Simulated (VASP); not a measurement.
# Find the fault: NaH, response to an epitaxial strain

NaH, Fm-3m (no. 225), 8 atoms in the cell. PBE, relaxations at fixed in-plane lattice; PAW potentials Na_pv, H (PBE set).

The run ends normally, but its results are wrong: biaxial modulus 0.7 in place of 54.31 GPa; D ln c / d ln a, c relaxed at each in-plane lattice -0.022 in place of -0.546 d ln c / d ln a.

The input:

INCAR:
```
ALGO = Normal ; EDIFF = 1E-8
EDIFFG = -0.002 ; ENCUT = 350
IBRION = 2 ; ISIF = 3
ISMEAR = 0 ; KPAR = 4
LASPH = True ; LCHARG = False
LREAL = False ; LWAVE = False
NELM = 100 ; NSW = 60
POTIM = 0.5 ; PREC = Accurate
SIGMA = 0.05
```

KPOINTS:
```
Automatic mesh
0
Gamma
  4 4 4
  0 0 0
```

POSCAR.step1:
```
NaH
1.0
    4.8800000000      0.0000000000      0.0000000000
    0.0000000000      4.8800000000      0.0000000000
    0.0000000000      0.0000000000      4.8800000000
Na H
4 4
Direct
    0.0000000000      0.0000000000      0.0000000000
    0.0000000000      0.5000000000      0.5000000000
    0.5000000000      0.0000000000      0.5000000000
    0.5000000000      0.5000000000      0.0000000000
    0.5000000000      0.0000000000      0.0000000000
    0.5000000000      0.5000000000      0.5000000000
    0.0000000000      0.0000000000      0.5000000000
    0.0000000000      0.5000000000      0.0000000000
```

POSCAR.step2:
```
NaH
1.0
    4.7948015879      0.0000000000      0.0000000000
    0.0000000000      4.7948015879      0.0000000000
    0.0000000000      0.0000000000      4.7948015879
Na H
4 4
Direct
    1.0000000000      0.0000000000      0.0000000000
    0.0000000000      0.5000000000      0.5000000000
    0.5000000000      0.0000000000      0.5000000000
    0.5000000000      0.5000000000      1.0000000000
    0.5000000000      1.0000000000      0.0000000000
    0.5000000000      0.5000000000      0.5000000000
    1.0000000000      1.0000000000      0.5000000000
    1.0000000000      0.5000000000      0.0000000000
```

POSCAR.step4:
```
NaH
1.0
    4.6989055561      0.0000000000      0.0000000000
    0.0000000000      4.6989055561      0.0000000000
    0.0000000000      0.0000000000      4.7948015879
Na H
4 4
Direct
    1.0000000000      0.0000000000      0.0000000000
    0.0000000000      0.5000000000      0.5000000000
    0.5000000000      0.0000000000      0.5000000000
    0.5000000000      0.5000000000      1.0000000000
    0.5000000000      1.0000000000      0.0000000000
    0.5000000000      0.5000000000      0.5000000000
    1.0000000000      1.0000000000      0.5000000000
    1.0000000000      0.5000000000      0.0000000000
```

POSCAR.step6:
```
NaH
1.0
    4.7468535720      0.0000000000      0.0000000000
    0.0000000000      4.7468535720      0.0000000000
    0.0000000000      0.0000000000      4.7948015879
Na H
4 4
Direct
    1.0000000000      0.0000000000      0.0000000000
    0.0000000000      0.5000000000      0.5000000000
    0.5000000000      0.0000000000      0.5000000000
    0.5000000000      0.5000000000      1.0000000000
    0.5000000000      1.0000000000      0.0000000000
    0.5000000000      0.5000000000      0.5000000000
    1.0000000000      1.0000000000      0.5000000000
    1.0000000000      0.5000000000      0.0000000000
```

POSCAR.step8:
```
NaH
1.0
    4.8427496038      0.0000000000      0.0000000000
    0.0000000000      4.8427496038      0.0000000000
    0.0000000000      0.0000000000      4.7948015879
Na H
4 4
Direct
    1.0000000000      0.0000000000      0.0000000000
    0.0000000000      0.5000000000      0.5000000000
    0.5000000000      0.0000000000      0.5000000000
    0.5000000000      0.5000000000      1.0000000000
    0.5000000000      1.0000000000      0.0000000000
    0.5000000000      0.5000000000      0.5000000000
    1.0000000000      1.0000000000      0.5000000000
    1.0000000000      0.5000000000      0.0000000000
```

POSCAR.step10:
```
NaH
1.0
    4.8906976196      0.0000000000      0.0000000000
    0.0000000000      4.8906976196      0.0000000000
    0.0000000000      0.0000000000      4.7948015879
Na H
4 4
Direct
    1.0000000000      0.0000000000      0.0000000000
    0.0000000000      0.5000000000      0.5000000000
    0.5000000000      0.0000000000      0.5000000000
    0.5000000000      0.5000000000      1.0000000000
    0.5000000000      1.0000000000      0.0000000000
    0.5000000000      0.5000000000      0.5000000000
    1.0000000000      1.0000000000      0.5000000000
    1.0000000000      0.5000000000      0.0000000000
```

Commands (each step's output is kept before the next begins):
```
cat potpaw_PBE.64/Na_pv/POTCAR potpaw_PBE.64/H/POTCAR > POTCAR
cp POSCAR.step1 POSCAR
mpirun -np 4 vasp_std > vasp.out
# POSCAR: the relaxed cell with a and b scaled by 1
cp POSCAR.step2 POSCAR
mpirun -np 4 vasp_std > vasp.out
cp CONTCAR POSCAR
mpirun -np 4 vasp_std > vasp.out
# POSCAR: the relaxed cell with a and b scaled by 0.98
cp POSCAR.step4 POSCAR
mpirun -np 4 vasp_std > vasp.out
cp CONTCAR POSCAR
mpirun -np 4 vasp_std > vasp.out
# POSCAR: the relaxed cell with a and b scaled by 0.99
cp POSCAR.step6 POSCAR
mpirun -np 4 vasp_std > vasp.out
cp CONTCAR POSCAR
mpirun -np 4 vasp_std > vasp.out
# POSCAR: the relaxed cell with a and b scaled by 1.01
cp POSCAR.step8 POSCAR
mpirun -np 4 vasp_std > vasp.out
cp CONTCAR POSCAR
mpirun -np 4 vasp_std > vasp.out
# POSCAR: the relaxed cell with a and b scaled by 1.02
cp POSCAR.step10 POSCAR
mpirun -np 4 vasp_std > vasp.out
cp CONTCAR POSCAR
mpirun -np 4 vasp_std > vasp.out
```

## Answer

Cause: the whole cell relaxes, so the strain is gone. LATTICE_CONSTRAINTS holds the strained directions. Without it the plane relaxes along with the rest.

Changes that mend it:
```
(steps 2 and 3 and 4 and 5 and 6 and 7 and 8 and 9 and 10 and 11)
+ LATTICE_CONSTRAINTS = .FALSE. .FALSE. .TRUE.
```

The working inputs serve as the yardstick here. Their own meshes and cutoffs needn't be converged.

Time and hardware: 3 timed runs behind this took 86 s to 35 min of wall time each, on 4 MPI ranks of Intel Xeon 6975P-C (Granite Rapids). Of these: PBE relaxation, 35 min. The hosts were shared, so the times are rough.
